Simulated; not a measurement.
**BP: two-dimensional strain map**

Theory: DFT PBE, scalar-relativistic, plane waves, PAW. Settings: plane waves to 420 eV, k-mesh 10×10×10 (Γ-centred), Gaussian smearing 0.05 eV. No spin polarisation. Energies are free energies at this smearing, counted from the undisturbed cell; pressure is positive in compression.

The starting cell (relaxed at this level):

```
B P
1.0
     0.00000    2.27415    2.27415
     2.27415    0.00000    2.27415
     2.27415    2.27415    0.00000
B P
1 1
Direct
  0.00000 0.00000 0.00000
  0.75000 0.75000 0.75000
```

The cell is strained by p along both x and y and by q along z, fractional coordinates fixed. Points are written (p, q).

p was sampled at -0.030, -0.015, 0.000, 0.015, 0.030 and q at -0.030, -0.015, 0.000, 0.015, 0.030.

Question: Where on the computed points is the energy highest, and how high?

Answer: At (-0.030, -0.030): 52.5 meV/atom.

Question: Away from (0, 0), which computed point is lowest?

Answer: (0.000, 0.015): 2.8 meV/atom.

The map, in meV/atom:

```
 p \ q  -0.030  -0.015  0.000  0.015  0.030
-0.030    52.5    37.6   29.1   26.8   30.6
-0.015    24.3    12.6    7.1    7.4   13.5
 0.000    11.5     2.8    0.0    2.8   10.9
 0.015    12.8     7.0    6.6   11.5   21.6
 0.030    27.1    23.7   25.6   32.4   44.2
```

Timing: 25 of the runs behind this (PBE single point; inputs of 2 atoms) took 0.89 to 2.2 s of wall time each (median 1.5 s), on 1 to 2 threads of Arm Neoverse V1 or Arm Neoverse V2. Launch command of the longest: `dft run input.yaml --threads 2 --pin off --max-ram 5120MiB --backend cpu --events-out ev --progress --plain --runs-dir out`. The hosts were shared, and the program was a development build.
